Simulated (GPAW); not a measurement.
Write an ASE script for GPAW 26.7.0 that does the following.

* Task: band structure
* Functional: vdW-DF2
* Potentials or basis: GPAW PAW data sets (gpaw-data 1.2.1)
* Cutoff: 600 eV
* Basis: pw
* k mesh: 6 × 6 × 3
* Occupations: fermi-dirac, width 0.05 eV
* Spin: spin-orbit coupling, no magnetisation
* Maxiter: 150
* Band path: GMKGALHA,LM,KH
* Band points: 100
* spin axis theta (degrees): 54.7
* spin axis phi (degrees): 45

HfS2:

```
CELL_PARAMETERS angstrom
3.63966 0.00000 0.00000
-1.81983 3.15204 0.00000
0.00000 0.00000 6.05556
ATOMIC_POSITIONS crystal
Hf 0.00000 0.00000 0.00000
S 0.33333 0.66667 0.23605
S 0.66667 0.33333 0.76395
```

The cell is a database's computed one.

One way to write it, as run:

run.py

```python
import numpy as np
from ase import Atoms
from ase.dft.bandgap import bandgap
from ase.io import write
from gpaw import GPAW, PW
from gpaw.spinorbit import soc_eigenstates

atoms = Atoms(['Hf', 'S', 'S'],
              cell=[[3.63966418, 0.0, 0.0],
                    [-1.81983209, 3.1520416411, 0.0],
                    [0.0, 0.0, 6.05556247]],
              scaled_positions=[[0.0, 0.0, 0.0],
                                [0.3333333333, 0.6666666667, 0.23604795],
                                [0.6666666667, 0.3333333333, 0.76395205]],
              pbc=True)

calc = GPAW(mode=PW(600),
            xc={'name': 'vdW-DF2', 'backend': 'libvdwxc'},
            kpts={'size': (6, 6, 3), 'gamma': True},
            occupations={'name': 'fermi-dirac', 'width': 0.05},
            nbands=24,
            convergence={'density': 1e-05, 'energy': 1e-05},
            maxiter=150,
            txt='gpaw.txt')
atoms.calc = calc
energy = atoms.get_potential_energy()
forces = atoms.get_forces()
calc.write('gs.gpw')
write('result.traj', atoms)
print(f'Energy: {energy:.6f} eV')
print('Forces (eV/A):')
print(forces.round(4))
print('Fermi level:', round(calc.get_fermi_level(), 4), 'eV')
print(f'Gap: {bandgap(calc)[0]:.4f} eV, direct: {bandgap(calc, direct=True)[0]:.4f} eV')

path = atoms.cell.bandpath('GMKGALHA,LM,KH', npoints=100, eps=1e-4)
bs_calc = calc.fixed_density(kpts=path, symmetry='off', nbands=38,
                             convergence={'bands': 'CBM+6.0', 'eigenstates': 1e-6}, txt='bands.txt')
bs = bs_calc.band_structure()
bs.write('bs.json')
print(f'Gap on the path: {bandgap(bs_calc)[0]:.4f} eV')

soc = soc_eigenstates(bs_calc, theta=54.7, phi=45)
np.savetxt('soc_bands.dat', soc.eigenvalues(), fmt='%.4f')
mesh = soc_eigenstates('gs.gpw', theta=54.7, phi=45)
np.savetxt('soc_mesh.dat', mesh.eigenvalues(), fmt='%.4f')
print('Fermi level with spin-orbit coupling:', round(mesh.fermi_level, 4), 'eV')
```

Potentials or basis: GPAW PAW data sets (gpaw-data 1.2.1), pw.

Run with:

```sh
$ OMP_NUM_THREADS=1 python run.py
```

Results of the run:

* Largest force: 0.792 eV/Å
* Band gap on the k mesh: 1.28 eV, indirect (least direct gap 1.95 eV)
* Band gap along the path: 1.23 eV, indirect (least direct gap 1.95 eV)

Caveat: spin-orbit coupling was added after a scalar SCF, so levels and gaps hold it while energy, forces, pressure and moments don't; this program's spin-orbit splittings come out too wide for heavy elements; the PAW data sets were made with another functional, which shifts forces and pressure a little.

Run time: 89 s on 1 thread of Arm Neoverse V2, with other jobs on the host, peak memory 0.44 GiB.
